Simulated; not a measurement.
## MgO with Sr replacing Mg: Gradients around a point defect

Defect: Sr replacing Mg, neutral cell, 54 atoms; a supercell of MgO (rock salt type, Fm-3m) built from a refined structure from the COD, with the ions relaxed around the defect (PBE).

Space group Fm-3m (No. 225); a = 12.6510 Å.

```
site  Wyckoff  site symmetry       x       y       z
  Sr       4a           m-3m  0.0000  0.0000  0.0000
 Mg2      48h           m.m2  0.1690  0.1690  0.0000
 Mg5      32f            .3m  0.3336  0.1664  0.1664
Mg15      24e           4m.m  0.5000  0.5000  0.3355
 O28      32f            .3m  0.1666  0.1666  0.1666
 O30      24e           4m.m  0.5000  0.5000  0.1801
 O32      48i           m.m2  0.5000  0.3333  0.3333
 O41       4b           m-3m  0.5000  0.5000  0.5000
```

One atom of each set is listed; the run and its k-mesh use a cell of 54 atoms with edges of 8.95, 8.95, 8.95 Å.

Computed with an electronic-structure code: DFT, PBE, plane waves and PAW, scalar-relativistic, 420 eV cutoff, Γ-centred 3×3×3 k-points, Fermi–Dirac smearing 0.01 eV.

V_zz is the principal component of the electric field gradient with the largest magnitude, η = (V_xx − V_yy)/V_zz and C_Q = eQV_zz/h.

Moments used: Q(87Sr) = 305.0 mb; Q(17O) = -25.58 mb; Q(25Mg) = 199.4 mb.

(1) What gradients do the nuclei at and around the defect feel?

Results:

(1) The run is not spin-polarised.

```csv
site,atoms alike,distance (Å),to the next image (Å),V_zz (10²¹ V/m²),η,C_Q (MHz)
Sr,1,0.00,8.95,0.00,–,0
O30,6,2.28,7.51,-3.87,0.00,2.39
Mg2,12,3.02,5.92,-0.38,0.94,-1.83
O28,8,3.65,6.33,0.21,0.00,-0.128
Mg15,6,4.24,6.66,-1.23,0.00,-5.93
O32,12,4.71,4.71,-1.14,0.19,0.703
Mg5,8,5.16,5.16,0.007,0.00,0.035
O41,1,6.33,6.33,0.00,–,0
```

In the pure host every site is cubic and has no gradient, so all of these come from the defect and its images; values under about 0.05 can also be noise of the relaxation.

The impurity has 6 O at 2.28 Å.

The defect repeats with the cell of 54 atoms, so it feels its images. O32, Mg5 and O41 lie about as near to a second image as to the first, so V_zz and η there (zeros too) aren't those beside a lone defect. The relaxation keeps the site symmetry m-3m of the start, so the impurity can't leave its site; a start off the site could end lower. Without spin–orbit coupling (the program notes it for Sr) the gradients can shift by some per cent, and by up to a factor of two, as the program warns. The cell keeps the host's lattice, and with the defect in it the PBE pressure is 10 GPa. Where η is near 1 the sign of V_zz means little.

The relaxation (5 steps) took 3 min of wall time (3 min of CPU time) and 1.3 GiB at its peak, on 1 thread of Arm Neoverse V2 (aarch64; 8 cores open to the job, memory cap 3.0 GiB, no GPU), a shared host with a load of 0.3 a core.
